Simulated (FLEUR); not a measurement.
# Cu (Fm-3m) in FLEUR: further runs, part 2 of 2

FLEUR MaX-R8.1 (later development tree).

**4. Equation of state, LDA (Moruzzi-Janak-Williams), 11.34 Å³/atom (volume scaled by 0.96)**

Input file inp.xml:

```xml
<?xml version="1.0" encoding="UTF-8" standalone="no"?>
<fleurInput fleurInputVersion="0.39">
   <comment>
      Cu                                                                                                  
   </comment>
   <calculationSetup>
      <cutoffs Kmax="3.93" Gmax="12.2" GmaxXC="12.2" numbands="0"/>
      <scfLoop itmax="60" minDistance="0.00001" maxIterBroyd="15" imix="Anderson" alpha="0.05" precondParam="0.0" spinf="2.0" sdNocoIR="T"/>
      <coreElectrons ctail="T" frcor="F" kcrel="0" coretail_lmax="0"/>
      <xcFunctional name="mjw" relativisticCorrections="F"/>
      <magnetism jspins="1"/>
      <soc l_soc="F" theta="0.0" phi="0.0" spav="F"/>
      <expertModes spex="0" secvar="F"/>
      <geometryOptimization l_f="F" forcealpha="1.0" forcemix="BFGS" epsdisp="0.00001" epsforce="0.00001"/>
      <ldaU l_linMix="F" mixParam="0.05" spinf="1.0"/>
   </calculationSetup>
   <cell>
      <bzIntegration valenceElectrons="19.0" mode="hist" fermiSmearingEnergy="0.00183747">
         <kPointListSelection listName="default-1"/>
         <!-- k-points included here -->
         <xi:include xmlns:xi="http://www.w3.org/2001/XInclude" href="kpts.xml"> </xi:include>
      </bzIntegration>
      <!-- symmetry operations included here -->
      <xi:include xmlns:xi="http://www.w3.org/2001/XInclude" href="sym.xml"> </xi:include>
      <bulkLattice scale="0.9864848297">
         <bravaisMatrix>
            <row-1>    0.0000000000000000     3.4156799702145002     3.4156799702145002</row-1>
            <row-2>    3.4156799702145002     0.0000000000000000     3.4156799702145002</row-2>
            <row-3>    3.4156799702145002     3.4156799702145002     0.0000000000000000</row-3>
         </bravaisMatrix>
      </bulkLattice>
   </cell>
   <atomSpecies>
      <species name="Copper (Cu)" element="Cu" atomicNumber="29">
         <mtSphere radius="2.19" gridPoints="741" logIncrement="0.017"/>
         <atomicCutoffs lmax="9" lnonsphr="7"/>
         <electronConfig flipSpins="F">
            <coreConfig>(1s1/2) (2s1/2) (2p1/2) (2p3/2)</coreConfig>
            <valenceConfig>(3s1/2) (3p1/2) (3p3/2) (4s1/2) (3d3/2) (3d5/2)</valenceConfig>
            <stateOccupation state="(4s1/2)" spinUp="0.500000" spinDown="0.500000"/>
         </electronConfig>
         <energyParameters s="4" p="4" d="3" f="4"/>
         <lo type="SCLO" l="0" n="3" eDeriv="0"/>
         <lo type="SCLO" l="1" n="3" eDeriv="0"/>
         <lo type="SCLO" l="1" n="3" eDeriv="1"/>
         <lo type="SCLO" l="2" n="3" eDeriv="2"/>
         <lo type="SCLO" l="3" n="4" eDeriv="2"/>
      </species>
   </atomSpecies>
   <atomGroups>
      <atomGroup species="Copper (Cu)">
         <relPos label="                   1">.0000000000 .0000000000 .0000000000</relPos>
         <force calculate="T" relaxXYZ="TTT"/>
      </atomGroup>
   </atomGroups>
   <output dos="F" band="F" slice="F">
      <checks vchk="F" cdinf="F"/>
      <bandDOS minEnergy="-.5*Htr" maxEnergy="0.5*Htr" sigma="0.015" storeEVData="T"/>
      <vacuumDOS vacdos="F" integ="F" star="F" nstars="0" locx1="0.0" locy1="0.0" locx2="0.0" locy2="0.0" nstm="0" tworkf="0.0"/>
      <unfoldingBand unfoldBand="F" supercellX="1" supercellY="1" supercellZ="1"/>
      <plotting iplot="0" polar="F">
         <plot TwoD="T" vec1="  1.0  0.0  0.0" vec2="  0.0  1.0  0.0" vec3="  0.0  0.0  1.0" zero="  0.0  0.0  0.0" file="plot"/>
      </plotting>
      <chargeDensitySlicing numkpt="0" minEigenval="0.0" maxEigenval="0.0" nnne="0" pallst="F"/>
      <specialOutput eonly="F"/>
      <moessbauerParams electricFieldGradient="T" isomerShift="T" coreHyperfine="T" valenceHyperfine="T"/>
      <magneticCircularDichroism mcd="F" energyLo="-10.0" energyUp="0.0"/>
   </output>
  <!-- We include the file relax.xml here to enable relaxations (see documentation) -->
  <xi:include xmlns:xi="http://www.w3.org/2001/XInclude" href="relax.xml"> <xi:fallback/> </xi:include>
</fleurInput>
```

Started as:

```
$ inpgen -f crystal.txt -profile fastHighL
$ # inp.xml edited to the form shown
$ fleur_MPI
```

Wall time 5.3 s (1 thread of Intel Xeon Platinum 8375C at 2.90GHz (Ice Lake), shared host); peak memory 0.09 GiB.

It converged, with:

| Item | Value |
| --- | --- |
| Free energy | -44964.8518 eV |
| Band gap on the k mesh | none (metal or under the smearing width) |
| Valence electrons inside the program's atomic spheres | Cu 17.85 (radii Cu 2.19 bohr) |

Caveat: the plane-wave cutoff is short for the semicore states, which can make moduli rough.

**5. Equation of state, LDA (Moruzzi-Janak-Williams), 11.81 Å³/atom**

inp.xml, as its differences from that of step 4:

```diff
@@ -24,3 +24,3 @@
       <xi:include xmlns:xi="http://www.w3.org/2001/XInclude" href="sym.xml"> </xi:include>
-      <bulkLattice scale="0.9864848297">
+      <bulkLattice scale="1.0000000000">
          <bravaisMatrix>
```

Started as:

```
$ inpgen -f crystal.txt -profile fastHighL
$ # inp.xml edited to the form shown
$ fleur_MPI
```

Wall time 6.2 s (1 thread of Intel Xeon Platinum 8375C at 2.90GHz (Ice Lake), shared host); peak memory 0.09 GiB.

Results (log left out):

```yaml
Free_energy: -44964.8217 eV
Band_gap_on_the_k_mesh: none (metal or under the smearing width)
Valence_electrons_inside_the_program's_atomic_spheres: Cu 17.81 (radii Cu 2.19 bohr)
```

Caveat: the plane-wave cutoff is short for the semicore states, which can make moduli rough.

**6. Equation of state, LDA (Moruzzi-Janak-Williams), 12.28 Å³/atom (volume scaled by 1.04)**

inp.xml, as its differences from that of step 5:

```diff
@@ -24,3 +24,3 @@
       <xi:include xmlns:xi="http://www.w3.org/2001/XInclude" href="sym.xml"> </xi:include>
-      <bulkLattice scale="1.0000000000">
+      <bulkLattice scale="1.0131594038">
          <bravaisMatrix>
```

Potentials or basis: all-electron, FLAPW.

Started as:

```
$ inpgen -f crystal.txt -profile fastHighL
$ # inp.xml edited to the form shown
$ fleur_MPI
```

Run time: 6.3 s. Hardware: 1 thread of Intel Xeon Platinum 8375C at 2.90GHz (Ice Lake), shared host; peak memory 0.09 GiB.

It converged, with:

```
Free energy                                           : -44964.7767 eV
Band gap on the k mesh                                : none (metal or under the smearing width)
Valence electrons inside the program's atomic spheres : Cu 17.77 (radii Cu 2.19 bohr)
```

Caveat: the plane-wave cutoff is short for the semicore states, which can make moduli rough.

**7. Equation of state, LDA (Moruzzi-Janak-Williams), 12.52 Å³/atom (volume scaled by 1.06)**

inp.xml, as its differences from that of step 6:

```diff
@@ -24,3 +24,3 @@
       <xi:include xmlns:xi="http://www.w3.org/2001/XInclude" href="sym.xml"> </xi:include>
-      <bulkLattice scale="1.0131594038">
+      <bulkLattice scale="1.0196128224">
          <bravaisMatrix>
```

Started as:

```
$ inpgen -f crystal.txt -profile fastHighL
$ # inp.xml edited to the form shown
$ fleur_MPI
```

Run time: 6.3 s. Hardware: 1 thread of Intel Xeon Platinum 8375C at 2.90GHz (Ice Lake), shared host; peak memory 0.09 GiB.

The run converged. Its results:

```
Free energy                                           : -44964.7502 eV
Band gap on the k mesh                                : none (metal or under the smearing width)
Valence electrons inside the program's atomic spheres : Cu 17.76 (radii Cu 2.19 bohr)
```

Caveat: the plane-wave cutoff is short for the semicore states, which can make moduli rough.

**8. Equation of state, LDA (Moruzzi-Janak-Williams)**

This step only gathers the single runs of the series.

Results:

```
Equilibrium volume : 10.90 Å³/atom (rough: see the caveat)
Bulk modulus       : 204 GPa (rough)
```

Energy against volume, from the lowest point:
```tsv
volume (Å³/atom)	energy (meV/atom)
11.102	0.00
11.338	8.06
11.810	38.14
12.283	83.09
12.519	109.65
```

Caveat: the minimum lies near or beyond the end of the volumes run; the plane-wave cutoff is short for the semicore states, which can make moduli rough.
